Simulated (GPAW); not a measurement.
Runs of GPAW 26.7.0 on Ba3PbO. It takes space group Pm-3m (No. 221, cubic). The conventional cell has a = 5.459 Å, b = 5.459 Å, c = 5.459 Å, α = 90.00°, β = 90.00°, γ = 90.00°. Around Pb (site symmetry m-3m) lie 12 Ba at 3.86 Å. Ba (site symmetry 4/mmm) is surrounded by 2 O at 2.73 Å. O (site symmetry m-3m) has 6 Ba at 2.73 Å as nearest neighbours. 

| task | level | potentials or basis | k mesh | gap on the mesh (eV) | V0 of scaled cells (Å³/atom) | B0 (GPa) |
| --- | --- | --- | --- | --- | --- | --- |
| single point | TB-mBJ | GPAW PAW data sets for LDA (gpaw-data 1.2.1), pw | 4 × 4 × 4 | none | - | - |
| single point | PBEsol | PAW data sets generated in the run's folder for this functional, pw | 5 × 5 × 5 | none | - | - |
| equation of state | LDA | the program's PAW data sets (release 1.2.1) made for this functional, pw | 4 × 4 × 4 | - | 30.97 | 43 |
| equation of state | PBEsol | PAW data sets generated in the run's folder for this functional, pw | 5 × 5 × 5 | - | 32.16 | (a) |

Alike in all rows: no spin polarisation; cell as given; cutoff (eV) 800; smearing fermi-dirac 0.05 eV.

Fill in the values left out.

(a) 40.

Caveats: a model potential gives levels but no total energy (some runs); the PAW data sets were made with another functional, which shifts forces and pressure a little (some runs).

A k mesh can miss the band edges, and the runs leave out spin-orbit coupling on Ba, Pb.

A gap of «none» marks a metal or a gap under the smearing width.

Wall-clock times with 5 atoms in the input: PBEsol single point, 60 s; TB-mBJ single point, 3.9 min; LDA equation of state, 6.2 min; PBEsol equation of state, 6.7 min. They ran on one thread of Arm Neoverse V2. Each time covers all that its run computed. The hosts were shared with other jobs.
